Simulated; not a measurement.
**Equation of state of Zn$_{3}$P$_{2}$**

A database entry relaxed whole under r2SCAN (Pn-3m):

```
Zn P
1.0
     5.64864    0.00000    0.00000
     0.00000    5.64864    0.00000
     0.00000    0.00000    5.64864
Zn P
6 4
Direct
  0.00000 0.50000 0.50000
  0.00000 0.50000 0.00000
  0.50000 0.00000 0.50000
  0.00000 0.00000 0.50000
  0.50000 0.00000 0.00000
  0.50000 0.50000 0.00000
  0.25000 0.25000 0.25000
  0.25000 0.75000 0.75000
  0.75000 0.75000 0.25000
  0.75000 0.25000 0.75000
```

The cell was scaled uniformly, its shape held, and the atoms relaxed at each volume with plane-wave PAW DFT (r2SCAN, 500 eV, 6×6×6 Γ-centred mesh, fermi-dirac occupations of width 0.100 eV; no spin, no spin-orbit coupling). One row is withheld.

```
volume (Å³/atom)  energy over the lowest (meV/atom)  pressure (GPa)
          16.942                               18.3            5.77
          17.302                                7.8            3.63
          17.663                                  ?               ?
          18.023                                0.0            0.01
          18.384                                1.8           -1.53
          18.744                                6.9           -2.90
          19.105                               14.9           -4.13
```

Fit the pressures of the other rows to the third-order Birch-Murnaghan form.

With f = [(V₀/V)^(2/3) − 1]/2 and P = 3B₀f(1 + 2f)^(5/2)[1 + 3(B₀′ − 4)f/2], least squares gives V₀ = 18.02 Å³ an atom, B₀ = 81 GPa and B₀′ = 4.5; the rows miss the fit by less than 0.01 GPa. The slope of the energies differs from these pressures by less than 0.05 GPa.

What does the withheld row hold?

The fit gives 1.72 GPa at 17.663 Å³; the run gave 1.72 GPa and 1.9 meV an atom.

Caveats: the shape of the cell was held; 0 K, fixed nuclei; the symmetry was kept, and this need not be the phase that is stable at 0 K; one mesh for all volumes; pressure is positive in compression.

Cost: 8 timed runs behind this (inputs of 10 atoms) took 15 to 42 s of wall time each (median 17 s), on 4 threads of AMD EPYC 9R14 (Zen 4) or Arm Neoverse V1. Launch command: `dft run input.yaml --threads 4 --pin off --max-ram 10240MiB --backend cpu --events-out ev --progress --plain --runs-dir out`. The hosts were shared, and the program was a development build.
